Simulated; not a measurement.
The system is Y2C.

```
Y C
1.0
     1.81242    1.04640    5.98800
    -1.81242    1.04640    5.98800
     0.00000   -2.09280    5.98800
Y C
2 1
Direct
  0.74207 0.74207 0.74207
  0.25793 0.25793 0.25793
  0.00000 0.00000 0.00000
```

Base run:

```yaml
Program: an electronic-structure code
Functional: r2SCAN0 form with a typed share of exact exchange
Potentials_or_basis: built-in PAW
Cutoff: "500 eV (not typed: the program's choice for these potentials)"
k_mesh: 5 × 5 × 5
Occupations: fermi-dirac, width 0.05 eV
Spin: no spin polarisation
```

Its results: band gap on the k mesh 1.35 eV, indirect (least direct gap 1.74 eV); pressure 0.5 GPa; largest force 0.345 eV/Å.

Q: After a change of settings the same cell gave: band gap on the k mesh 2.05 eV, indirect (least direct gap 2.39 eV); pressure 0.3 GPa; largest force 0.429 eV/Å. Which change was it?
A. functional from r2SCAN0 form with a typed share of exact exchange to r2SCAN0; share of exact exchange from 0.35 to 0.25
B. share of exact exchange from 0.35 to 0
C. share of exact exchange from 0.35 to 0.15
D. share of exact exchange from 0.35 to 0.5

A: D.

Caveats: odd divisions of the mesh miss points on the zone boundary, where band edges often lie, so the gap on the mesh can be too wide; the PAW data sets come from PBE, with cores solved anew for the run's functional, which leaves a small shift of forces and pressure; the thresholds are loose for stress.

Run times: 6 timed runs behind this (inputs of 3 atoms) took 2.9 to 77 s of wall time each (median 75 s), on 2 threads of Arm Neoverse V1. Among them: r2SCAN0 single point, 74 s. Launch command: `dft run input.yaml --threads 2 --pin off --max-ram 5632MiB --backend cpu --events-out ev --progress --plain --runs-dir out`. The hosts were shared, and the program was a development build.
